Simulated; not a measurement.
Runs of the program on P. Symmetry: Cmce, No. 64, orthorhombic system. Conventional cell: a = 3.295 Å, b = 10.930 Å, c = 4.544 Å, α = 90.00°, β = 90.00°, γ = 90.00°. P (site symmetry m) is surrounded by 3 P at 2.20 to 2.25 Å.

```csv
task,level,k mesh,cutoff (eV),smearing,basis error allowed,mesh quality,gap on the mesh (eV),pressure (GPa),largest force (eV/Å)
single point,PBE,4 × 4 × 3,221,fermi-dirac 0.02 eV,0.002 eV/atom,coarse,0.10,2.3,0.31
single point,PBE,6 × 6 × 4,221,fermi-dirac 0.04 eV,0.002 eV/atom,not flagged,0.10,2.1,0.34
single point,PBE,3 × 3 × 2,221,fermi-dirac 0.02 eV,0.002 eV/atom,coarse,0.65,2.4,0.36
single point,PBE,5 × 5 × 4,207,fermi-dirac 0.02 eV,0.003 eV/atom,not flagged,(b),2.1,(a)
band structure,r2SCAN,8 × 8 × 6,221,fermi-dirac 0.05 eV,0.002 eV/atom,not flagged,0.24,0.7,0.09
```

Alike in all rows: potentials or basis all-electron LAPW, scalar-relativistic; no spin polarisation; cell as given.

**Question.** Estimate the missing entries.

**Answer.** (a) 0.33; (b) 0.44.

Caveats: some runs use coarse meshes; an odd mesh through Γ misses points on the zone boundary, where band edges often lie (some runs).

Not every run made on this cell is shown here.

Wall times with 4 atoms in the input: PBE single point (4 runs), 2 to 7.5 s each on 2 threads of Arm Neoverse V1; r2SCAN band structure, 26 s on 2 threads of Intel Xeon Platinum 8259CL (Skylake/Cascade Lake). This isn't a like-for-like benchmark. The hosts were shared with other jobs. The program was a development build.
